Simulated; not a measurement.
CsH:

```
Cs H
1.0
     0.00000    3.18800    3.18800
     3.18800    0.00000    3.18800
     3.18800    3.18800    0.00000
Cs H
1 1
Direct
  0.00000 0.00000 0.00000
  0.50000 0.50000 0.50000
```

Base run:

```yaml
Program: an electronic-structure code
Functional: PBEsol
Potentials_or_basis: all-electron LAPW, scalar-relativistic
Cutoff: 99 eV
Density_cutoff: 396 eV
Basis_error_allowed: 0.001 eV/atom
k_mesh: 7 × 7 × 7
Occupations: fermi-dirac, width 0.05 eV
Spin: no spin polarisation
```

Its results: band gap on the k mesh 2.41 eV, direct; pressure -0.5 GPa.

Question: The run is repeated on the same cell with these changes: functional from PBEsol to LDA. What comes out?

Answer: Band gap on the k mesh 2.23 eV, direct; pressure -1.3 GPa.

LDA binds more tightly than PBEsol, so the same cell stands under less pressure.

Caveats: spin-orbit coupling is left out, which moves the levels of the heavy elements; an odd mesh through Γ misses points on the zone boundary, where band edges often lie (some runs); the mesh misses the band edges, which the band path finds closer together (some runs).

Not every run made on this cell is shown here.

Wall times with 2 atoms in the input: PBEsol single point, 2.9 s on one thread of Arm Neoverse V1; LDA band structure, 3.6 s on one thread of Arm Neoverse V2. The times give a sense of scale, and aren't a controlled comparison. The hosts were shared with other jobs. The program was a development build.
